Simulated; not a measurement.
The system is LaGaO3.

```
La Ga O
1.0
     3.91346    0.00000    0.00000
     0.00000    3.91346    0.00000
     0.00000    0.00000    3.91346
La Ga O
1 1 3
Direct
  0.50000 0.50000 0.50000
  0.00000 0.00000 0.00000
  0.50000 0.00000 0.00000
  0.00000 0.00000 0.50000
  0.00000 0.50000 0.00000
```

The cell comes from a database or a generator and needn't be the stable form of this composition.

| Property | Result |
| --- | --- |
| Program | unnamed code |
| Task | relaxation of cell and atoms |
| Functional | LDA |
| Potentials or basis | built-in PAW |
| Cutoff | 420 eV (not typed: the program's choice for these potentials) |
| k mesh | 7 × 7 × 7 |
| Occupations | fermi-dirac, width 0.05 eV |
| Spin | no spin polarisation |

At the start: volume 11.99 Å³/atom.

Question: Where does the relaxation end?

Answer: It ends after 7 steps and the volume is 11.22 Å³/atom (-6.4 %); space group Pm-3m (No. 221, to 0.05 Å).

The path:
```
step  energy change (eV)  largest force (eV/Å)  volume (Å³)
   1              0.0000                0.0000        59.94
   2             -0.1673                0.0000        56.37
   3             -0.1685                0.0000        56.21
   4             -0.1684                0.0000        56.22
   5             -0.1532                0.0000        56.22
   6             -0.1540                0.0000        56.10
   7             -0.1535                0.0000        56.10
```

Final structure:
```
La Ga O
1.0
     3.82815    0.00000    0.00000
     0.00000    3.82815    0.00000
     0.00000    0.00000    3.82815
La Ga O
1 1 3
Cartesian
  1.9141 1.9141 1.9141
  0.0000 0.0000 0.0000
  1.9141 0.0000 0.0000
  0.0000 0.0000 1.9141
  0.0000 1.9141 0.0000
```

Caveat: the plane-wave basis is chosen anew once the cell has moved, so the energies of steps on either side of that aren't comparable; the pressure holds a Pulay correction of +0.9 GPa for the finite cutoff; the PAW data sets come from PBE, with cores solved anew for the run's functional, which leaves a small shift of forces and pressure.

Time and hardware: the LDA cell relaxation behind this (5 atoms in its input) took 11 s on 2 threads of Arm Neoverse V1, with a peak memory of 0.37 GiB. Launch command: `dft run input.yaml --threads 2 --pin off --max-ram 5632MiB --backend cpu --events-out ev --progress --plain --runs-dir out`. The host was shared, so the time is rough. The program was a development build.
